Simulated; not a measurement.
Crystal: Ga2O3.

```
Ga O
1.0
     2.49125    1.43832    4.47767
    -2.49125    1.43832    4.47767
     0.00000   -2.87665    4.47767
Ga O
4 6
Direct
  0.32754 0.37303 0.43393
  0.12269 0.19965 0.13099
  0.65757 0.66816 0.60678
  0.81180 0.86061 0.86442
  0.57197 0.93750 0.25977
  0.29310 0.54461 0.89917
  0.96916 0.19729 0.57532
  0.48827 0.00283 0.76204
  0.74937 0.42509 0.02939
  0.00853 0.79124 0.43819
```

Base run:

```yaml
Program: an electronic-structure code
Functional: PBE
Potentials_or_basis: built-in PAW
Cutoff: 600 eV
Density_cutoff: 2400 eV
k_mesh: 7 × 7 × 7
Occupations: fermi-dirac, width 0.05 eV
Spin: no spin polarisation
```

Its results: band gap on the k mesh 1.82 eV, direct; pressure 20.9 GPa; largest force 6.712 eV/Å.

The run is repeated on the same cell with these changes: functional from PBE to r2SCAN; cutoff from 600 eV to 500 eV (not typed: the program's choice for these potentials); spin from no spin polarisation to spin-orbit coupling, no magnetisation; potential files from those of the base run to others of the same set. What comes out?

Band gap on the k mesh 2.42 eV, direct; pressure 11.9 GPa; largest force 6.860 eV/Å.

Several settings changed at once, so the effect can't be laid on one alone.

Caveats: forces of over 1 eV/Å show positions far from the minimum, so gaps and moduli don't describe the material at rest; odd divisions of the mesh miss points on the zone boundary, where band edges often lie, so the gap on the mesh can be too wide (some runs); so large a pressure means that the cell lies far from this level's equilibrium, or that cutoff or potentials fall short (some runs); the PAW data sets come from PBE, with cores solved anew for the run's functional, which leaves a small shift of forces and pressure (some runs).

Wall-clock times with 10 atoms in the input: PBE single point, 53 s; r2SCAN band structure with spin-orbit coupling, 9.4 min. They ran on 4 threads of Arm Neoverse V1. Launch command: `dft run input.yaml --threads 4 --pin off --max-ram 11264MiB --backend cpu --events-out ev --progress --plain --runs-dir out`. This isn't a like-for-like benchmark. The hosts were shared with other jobs. The program was a development build.
